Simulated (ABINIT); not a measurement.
# CrN2 (P1) in ABINIT: single point with PBE

Aim: the single point of CrN2 with PBE.

Everything below comes from runs of ABINIT 10.8.3 (patched build). Logs are shortened: lines on timing, memory, paths and dates and some standing lists are left out, and cuts for length are marked. The log counts tension as positive stress, the text compression.

## Step 1: The cell of the first run

The typed cell holds 6 atoms: a = 3.902 Å, b = 4.810 Å, c = 2.784 Å, α = 90.00°, β = 90.00°, γ = 90.00°.

The cell comes from a database or a generator and needn't be the stable form of this composition.

## Step 2: Single point, PBE, collinear spin, ferromagnetic start (atoms moved at random, drawn with an rms of 0.05 Å)

The input, run.abi:

```
# Pseudopotentials
pp_dirpath "./"
pseudos "Cr.GGA_PBE-JTH.xml, N.GGA_PBE-JTH.xml"

# Structure
acell 3*1.0
rprim
     7.3733069369     0.0000000000     0.0000000000
     0.0000000000     9.0886604731     0.0000000000
     0.0000000000     0.0000000000     5.2613187844
ntypat 2
znucl 24 7
natom 6
typat 1 1 2 2 2 2
xcart
    -0.0265144117     0.0782261007     0.0821081409
     3.6643492150     4.6225926919     2.5820974198
     6.3508873305     5.3675992795    -0.0295949182
     0.9295601788     3.7670316382    -0.0416328155
     2.6621619628     8.2928937167     2.5609784862
     4.7289146438     0.7808977078     2.5462994068
chkprim 0
chksymtnons 0
tolsym 1.0e-6

# Plane-wave basis
ecut 707.496042 eV
pawecutdg 48.0
pawxcdev 0

# k points
kptopt 1
ngkpt 7 6 10
nshiftk 1
shiftk 0.0 0.0 0.0

# Exchange and correlation
ixc 11

# Bands and occupations
nband 31
occopt 3
tsmear 0.00183747

# Spin
nsppol 2
spinat
     0.0000000000     0.0000000000     3.0000000000
     0.0000000000     0.0000000000     3.0000000000
     0.0000000000     0.0000000000     0.0000000000
     0.0000000000     0.0000000000     0.0000000000
     0.0000000000     0.0000000000     0.0000000000
     0.0000000000     0.0000000000     0.0000000000

# SCF cycle
nstep 100
tolvrs 1.0e-9

# Output
iomode 3
prtwf 0
prtden 0
prteig 0
prtebands 0
```

Potentials or basis: JTH PAW PBE v2.0.

Command:

```console
$ mpirun --bind-to none -np 4 abinit run.abi > log 2>&1
```

run.abo:

```text
.Version 10.8.3 of ABINIT
 Symmetries : space group P1 (#  1); Bravais aP (primitive triclinic)
================================================================================
 Values of the parameters that define the memory need of the present run
     intxc =       0    ionmov =       0      iscf =      17    lmnmax =      18
     lnmax =       6     mgfft =      45  mpssoang =       3    mqgrid =    3001
     natom =       6  nloc_mem =       2    nspden =       2   nspinor =       1
    nsppol =       2      nsym =       1    n1xccc =       1    ntypat =       2
    occopt =       3   xclevel =       2
       mpw =        2256          nfft =       43740          nkpt =         212
Pmy_natom=         2
 PAW method is used; the additional fine FFT grid is defined by:
   mgfftf=        60    nfftf =    103680
================================================================================
================================================================================

--------------------------------------------------------------------------------
------------- Echo of variables that govern the present computation ------------
--------------------------------------------------------------------------------
 -outvars: echo values of preprocessed input variables --------
            acell      1.0000000000E+00  1.0000000000E+00  1.0000000000E+00 Bohr
              amu      5.19961000E+01  1.40067400E+01
          chkprim           0
      chksymtnons           0
             ecut      2.60000000E+01 Hartree
                       outvar_i_n : Printing only first  50 k-points.
              ixc          11
                       outvar_i_n : Printing only first  50 k-points.
         kptrlatt        7    0    0      0    6    0      0    0   10
          kptrlen      5.16131486E+01
            natom           6
            nband          31
            ngfft          36      45      27
          ngfftdg          48      60      36
             nkpt         212
           nspden           2
           nsppol           2
            nstep         100
             nsym           1
           ntypat           2
                       prtocc : prtvol=0, do not print more k-points.
                       1.000000  1.000000  1.000000  1.000000  1.000000  1.000000
                       1.000000  1.000000  1.000000  1.000000  1.000000  1.000000
                       1.000000  1.000000  1.000000  1.000000  1.000000  1.000000
                       1.000000  1.000000  1.000000  1.000000  1.000000  1.000000
                       0.000000  0.000000  0.000000  0.000000  0.000000  0.000000
                       0.000000
                       1.000000  1.000000  1.000000  1.000000  1.000000  1.000000
                       1.000000  1.000000  1.000000  1.000000  1.000000  1.000000
                       1.000000  1.000000  1.000000  1.000000  1.000000  1.000000
                       1.000000  1.000000  1.000000  1.000000  1.000000  1.000000
                       0.000000  0.000000  0.000000  0.000000  0.000000  0.000000
                       0.000000
                       1.000000  1.000000  1.000000  1.000000  1.000000  1.000000
[... 551 lines left out ...]
   0.36902    0.38451    0.40547    0.40743    0.48515    0.52837    0.53080
      occupation numbers for kpt#   1
   1.00000    1.00000    1.00000    1.00000    1.00000    1.00000    1.00000    1.00000
   1.00000    1.00000    1.00000    1.00000    1.00000    1.00000    1.00000    1.00000
   1.00000    1.00000    1.00000    1.00000    1.00000    1.00000    0.00002    0.00001
   0.00000    0.00000    0.00000    0.00000    0.00000    0.00000    0.00000
 prteigrs : prtvol=0 or 1, do not print more k-points.

--- !EnergyTerms
iteration_state     : {dtset: 1, }
comment             : Components of total free energy in Hartree
kinetic             :  5.43163793331330E+01
hartree             :  4.55930536625883E+01
xc                  : -2.01419241131839E+01
Ewald energy        : -1.58633684979055E+02
psp_core            :  9.03964474675263E+00
local_psp           : -1.38635808704263E+02
PAW spherical_terms : -6.50280111123389E+00
internal            : -2.14965141165262E+02
'-kT*entropy'       : -3.11091937574644E-04
total_energy        : -2.14965452257199E+02
total_energy_eV     : -5.84950795091263E+03
...

--- !EnergyTermsDC
iteration_state     : {dtset: 1, }
comment             : '"Double-counting" decomposition of free energy'
band_energy         : -2.19710807211457E+01
Ewald energy        : -1.58633684979055E+02
psp_core            :  9.03964474675263E+00
xc_dc               : -4.08312646441608E+01
PAW spherical_terms : -2.56875984584433E+00
internal            : -2.14965145443453E+02
'-kT*entropy'       : -3.11091937574644E-04
total_energy_dc     : -2.14965456535391E+02
total_energy_dc_eV  : -5.84950806732816E+03
...

--- !EnergyTermsWithPAWCore
iteration_state     : {dtset: 1, }
comment             : 'Components of total free energy, including PAW core contributions'
Total energy        : -2.32080363234319E+03
Total energy DC     : -2.32080363662139E+03
Total energy (eV)   : -6.31522840407664E+04
Total energy DC (eV): -6.31522841571819E+04
...

 Cartesian components of stress tensor (hartree/bohr^3)
  sigma(1 1)=  6.50055859E-05  sigma(3 2)= -2.70329162E-06
  sigma(2 2)=  4.23519745E-05  sigma(3 1)=  2.36395594E-05
  sigma(3 3)= -4.63716046E-05  sigma(2 1)=  6.62191196E-05

-Cartesian components of stress tensor (GPa)         [Pressure= -5.9809E-01 GPa]
- sigma(1 1)=  1.91253037E+00  sigma(3 2)= -7.95335852E-02
- sigma(2 2)=  1.24603811E+00  sigma(3 1)=  6.95499850E-01
- sigma(3 3)= -1.36429971E+00  sigma(2 1)=  1.94823376E+00

== END DATASET(S) ==============================================================
================================================================================

 -outvars: echo values of variables after computation  --------
            acell      1.0000000000E+00  1.0000000000E+00  1.0000000000E+00 Bohr
           etotal     -2.1496545654E+02
            fcart      6.1781400046E-03 -7.3892580897E-03 -7.8867150090E-03
                      -2.7853664374E-03 -8.1097182785E-03  1.8815829067E-03
                      -3.2419417197E-03  5.5626501061E-03 -1.3785117142E-05
                       8.7832359638E-03 -4.1850112012E-04  9.3415668356E-04
                       1.1556444841E-02  7.7699739342E-03  8.8501488779E-04
                      -2.0490512652E-02  2.5848534480E-03  4.1997456480E-03
            rprim      7.3733069369E+00  0.0000000000E+00  0.0000000000E+00
                       0.0000000000E+00  9.0886604731E+00  0.0000000000E+00
                       0.0000000000E+00  0.0000000000E+00  5.2613187844E+00
           strten      6.5005585879E-05  4.2351974470E-05 -4.6371604587E-05
                      -2.7032916154E-06  2.3639559422E-05  6.6219119586E-05
           xangst     -1.4030822423E-02  4.1395469760E-02  4.3449756964E-02
                       1.9390900961E+00  2.4461707062E+00  1.3663871100E+00
                       3.3607448420E+00  2.8404112140E+00 -1.5660956259E-02
                       4.9190206245E-01  1.9934272943E+00 -2.2031137173E-02
                       1.4087554415E+00  4.3884103643E+00  1.3552114516E+00
                       2.5024338601E+00  4.1323327073E-01  1.3474436173E+00
             xred     -3.5959999939E-03  8.6070000009E-03  1.5605999991E-02
                       4.9697500000E-01  5.0861100000E-01  4.9077000000E-01
                       8.6133500000E-01  5.9058200000E-01 -5.6250000072E-03
                       1.2607099999E-01  4.1447599999E-01 -7.9129999922E-03
                       3.6105400000E-01  9.1244400000E-01  4.8675600000E-01
                       6.4135600000E-01  8.5919999995E-02  4.8396600000E-01
 Calculation completed.
```

Run time: 8.9 min. Hardware: 4 MPI ranks of Arm Neoverse V2, shared host; peak memory 1.3 GiB.

What came out:

```yaml
Free_energy: -5849.5081 eV
Pressure: -0.6 GPa
Largest_force: 1.084 eV/Å
Band_gap_on_the_k_mesh: none (metal or under the smearing width)
Net_moment: 4.20 μB per cell
Site_moments: Cr +2.04, +2.13; N -0.06, -0.07 μB
Valence_electrons_inside_the_program's_atomic_spheres: Cr 12.14, 12.11; N 2.60, 2.58, 2.57
```

Forces on the atoms (eV/Å):
```
Cr   0.318 -0.380 -0.406
Cr  -0.143 -0.417  0.097
N   -0.167  0.286 -0.001
N    0.452 -0.022  0.048
N    0.594  0.400  0.046
N   -1.054  0.133  0.216
```

Caveat: only a ferromagnetic start was run, and an antiferromagnetic order may lie lower in energy.
